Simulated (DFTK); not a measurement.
Crystal: HfN.

```
CELL_PARAMETERS angstrom
0.00000 2.25600 2.25600
2.25600 0.00000 2.25600
2.25600 2.25600 0.00000
ATOMIC_POSITIONS crystal
Hf 0.00000 0.00000 0.00000
N 0.50000 0.50000 0.50000
```

Base run:

| Property | Result |
| --- | --- |
| Program | DFTK 0.8.2 |
| Functional | PBEsol |
| Potentials or basis | dojo.nc.sr.pbesol.v0_4_1.standard.upf (PBEsol) |
| Cutoff | 1143 eV |
| k mesh | 10 × 10 × 10 |
| Occupations | fermi-dirac, width 0.05 eV |
| Spin | no spin polarisation |

Its results: band gap on the k mesh none (metal or under the smearing width); pressure -2.8 GPa.

Problem. The run is repeated on the same cell with these changes: potentials or basis from dojo.nc.sr.pbesol.v0_4_1.standard.upf (PBEsol) to cp2k.nc.sr.pbe.v0_1.semicore.gth (PBE, GTH); cutoff from 1143 eV to 2231 eV; k mesh from 10 × 10 × 10 to 9 × 9 × 9. What comes out?

Solution. Band gap on the k mesh none (metal or under the smearing width); pressure -6.0 GPa.

Caveats: GTH potentials come without recommended cutoffs, and this one wasn't checked for convergence (some runs); the potentials were made for another functional, which shifts forces and pressure (some runs); spin-orbit coupling is left out, which moves the levels of the heavy elements (some runs).

Wall-clock times with 2 atoms in the input: PBEsol single point, 68 s on one thread of AMD EPYC 9R45 (Zen 5); PBEsol band structure, 5.1 min on one thread of Intel Xeon Platinum 8259CL (Skylake/Cascade Lake). Launch command: `julia --threads=1 run.jl`. Each time covers all that its run computed. The hosts were shared with other jobs.
